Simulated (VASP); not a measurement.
Runs of VASP 6.6.1 on MgTe. It takes space group P6_3mc (No. 186, hexagonal). Conventional cell: a = 4.520 Å, b = 4.520 Å, c = 7.330 Å, α = 90.00°, β = 90.00°, γ = 120.00°. Te (site symmetry 3m) is surrounded by 4 Mg at 2.74 to 2.82 Å. Mg (site symmetry 3m) has 4 Te at 2.74 to 2.82 Å as nearest neighbours. 

```tsv
task	level	cell	k mesh	cutoff (eV)	smearing	ions in elastic constants	gap on the mesh (eV)	pressure (GPa)	relaxed volume (Å³/atom)	largest force (eV/Å)
relaxation of cell and atoms	PW91	relaxed	7 × 7 × 4	600	fermi-dirac 0.05 eV	-	2.39	0.0	34.42	-
electric field gradients	PBEsol	as given	7 × 7 × 4	520	gaussian 0.02 eV	-	2.44	1.2	-	0.23
band structure	revTPSS	as given	7 × 7 × 4	520	fermi-dirac 0.05 eV	-	(a)	2.0	-	0.23
atomic charges	PBEsol	as given	7 × 7 × 4	520	gaussian 0.02 eV	-	2.44	1.2	-	0.23
band structure	TPSS	as given	7 × 7 × 4	520	fermi-dirac 0.05 eV	-	2.88	2.3	-	0.23
band structure	MS2	as given	7 × 7 × 4	520	fermi-dirac 0.05 eV	-	(c)	1.6	-	0.25
optical spectrum	PBEsol	as given	7 × 7 × 4	520	gaussian 0.02 eV	-	2.44	1.2	-	0.23
core levels	PBEsol	as given	7 × 7 × 4	520	gaussian 0.02 eV	-	2.44	1.2	-	0.23
band structure	AM05	as given	7 × 7 × 4	520	fermi-dirac 0.05 eV	-	2.55	1.6	-	0.23
relaxation of cell and atoms	AM05	relaxed	7 × 7 × 4	600	fermi-dirac 0.05 eV	-	2.44	0.0	(b)	-
```

Alike in all rows: potentials or basis VASP PAW PBE potentials, release 64 (Te, Mg); no spin polarisation.

Estimate the missing entries.

(a) 2.90; (b) 33.82; (c) 3.25.

Caveats: the PAW data sets were made with another functional, which shifts forces and pressure a little; spin-orbit coupling is left out, which moves the levels of the heavy elements; spectra need much finer meshes, so this one isn't converged (some runs); independent-particle spectra lack excitons (some runs).

A k mesh can miss the band edges, and the runs leave out spin-orbit coupling on Te.

Run times: 10 timed runs behind this (inputs of 4 atoms) took 24 s to 6.2 min of wall time each (median 3.8 min), on one MPI rank of various Intel Xeon processors. Of these: AM05 band structure, 2.8 min; MS2 band structure, 4.7 min; revTPSS band structure, 4.8 min; PW91 cell relaxation, 5.9 min; TPSS band structure, 6.1 min; AM05 cell relaxation, 6.2 min. Launch command: `mpirun -np 1 vasp_std > vasp.out`. This isn't a like-for-like benchmark. The hosts were shared with other jobs.
